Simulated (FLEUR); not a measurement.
## TiNi: equation of state with SCAN

TiNi:

```
CELL_PARAMETERS angstrom
2.98807 0.00000 0.00000
0.00000 2.98807 0.00000
0.00000 0.00000 2.98807
ATOMIC_POSITIONS crystal
Ni 0.00000 0.00000 0.00000
Ti 0.50000 0.50000 0.50000
```

The cell comes from a database or a generator and needn't be the stable form of this composition.

```json
{"Program": "FLEUR MaX-R8.1 (later development tree)", "Task": "equation of state", "Functional": "SCAN", "Potentials or basis": "all-electron", "Basis": "FLAPW", "Kmax": "4.45 1/bohr", "k mesh": "9 × 9 × 9", "Occupations": "fermi-dirac, width 0.05 eV", "Spin": "collinear spin, program default start", "Gmax": "13.8 1/bohr", "Muffin-tin radii": "Ni 2.2, Ti 2.2 bohr", "lmax": "Ni 9, Ti 9", "lnonsphr": "Ni 9, Ti 9", "Local orbitals a species": "Ni 5, Ti 5"}
```

The equilibrium volume is 13.22 Å³/atom and the bulk modulus is 177 GPa.

Energy against volume, from the lowest point:
```
volume (Å³/atom)  energy (meV/atom)
          12.539              20.43
          12.806               6.99
          13.340               0.00
          13.873              15.90
          14.140              31.43
```

Caveat: the meta-GGA is that of a development version, with a GGA for the radial functions and cores and without core tails.
